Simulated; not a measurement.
# What moves the pressure of Nb?

```yaml
crystal:
  lattice:
    - [-1.66395, 1.66395, 1.66395]
    - [1.66395, -1.66395, 1.66395]
    - [1.66395, 1.66395, -1.66395]
  atoms:
    - { symbol: Nb, position: [0.00000, 0.00000, 0.00000] }
```

The cell is COD entry 4111969, as deposited and not checked against the literature; nothing was relaxed. It differs from other determinations.

Computed with DFT, PBE, all-electron LAPW, scalar-relativistic.

Settings: a Γ-centred 15×15×15 k mesh, Fermi–Dirac smearing of 0.03 eV, basis error target 1 meV/atom, no spin polarisation.

In this reference run the pressure is -2.5 GPa (positive in compression). Each change below is made alone, on the same k mesh, with fractional coordinates held unless an atom is moved; x, y and z are the Cartesian axes.

Problem. One change shifts the pressure by -3.8 GPa. Which?
A. equal xy, yz and zx engineering shear strains of -3 %
B. functional r2scan
C. no relativity
D. volume scaled by 0.975
E. volume scaled by 1.025
F. functional pbesol

Solution. E. The others give: no relativity, +0.7 GPa; functional r2scan, -1.1 GPa; equal xy, yz and zx engineering shear strains of -3 %, +0.2 GPa; volume scaled by 0.975, +4.3 GPa; functional pbesol, -5.8 GPa.

Run times: 7 timed runs behind this took 5.8 to 30 s of wall time each (median 6.3 s), on one thread (processor not recorded). Launch command of the longest: `dft run input.yaml --threads 1 --pin off --max-ram 2048MiB --backend cpu --events-out ev --progress --plain --runs-dir out`. The program was a development build.
